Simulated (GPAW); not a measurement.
## MgTl in GPAW: convergence with density grid spacing (A)

Input of the first run (density grid spacing (A) 0.2); the others differ in this setting and in those tied to it:

File run.py:

```python
from ase import Atoms
from ase.dft.bandgap import bandgap
from ase.io import write
from ase.units import GPa
from gpaw import GPAW, PW

atoms = Atoms(['Tl', 'Mg'],
              cell=[[3.628, 0.0, 0.0],
                    [0.0, 3.628, 0.0],
                    [0.0, 0.0, 3.628]],
              scaled_positions=[[0.5, 0.5, 0.5],
                                [0.0, 0.0, 0.0]],
              pbc=True)

calc = GPAW(mode=PW(800),
            h=0.2,
            xc='PBE',
            kpts={'size': (7, 7, 7), 'gamma': True},
            occupations={'name': 'fermi-dirac', 'width': 0.05},
            nbands=21,
            convergence={'density': 1e-05, 'energy': 1e-05},
            maxiter=100,
            txt='gpaw.txt')
atoms.calc = calc
energy = atoms.get_potential_energy()
forces = atoms.get_forces()
stress = atoms.get_stress()
calc.write('gs.gpw')
write('result.traj', atoms)
print(f'Energy: {energy:.6f} eV')
print('Forces (eV/A):')
print(forces.round(4))
print('Stress (GPa):', (stress / GPa).round(3))
print('Fermi level:', round(calc.get_fermi_level(), 4), 'eV')
print(f'Gap: {bandgap(calc)[0]:.4f} eV, direct: {bandgap(calc, direct=True)[0]:.4f} eV')
```

Potentials or basis: GPAW PAW data sets (gpaw-data 1.2.1), pw.

Launch:

```sh
$ OMP_NUM_THREADS=1 python run.py
```

Hardware: 1 thread of Arm Neoverse V1 (shared host).

| density grid spacing (A) | energy less the tightest run, at zero smearing (meV/atom) | SCF cycles | CPU time (s) | peak memory (GiB) |
| --- | --- | --- | --- | --- |
| 0.24 | refused | - | - | - |
| 0.2 | -0.01 | 9 | 12 | 0.16 |
| 0.17 | 0.00 | 9 | 17 | 0.16 |
| 0.15 | 0.00 | 9 | 17 | 0.17 |
| 0.13 | 0.00 | 9 | 22 | 0.18 |
| 0.11 | 0.00 | 9 | 39 | 0.22 |
| 0.09 | 0.00 | 9 | 60 | 0.28 |

Against the tightest run, the energy stays within 1 meV/atom from 0.2 on. The tightest run that finished is the yardstick and may itself not be fully converged.

Spin-orbit coupling is left out, which matters for the levels of Tl.
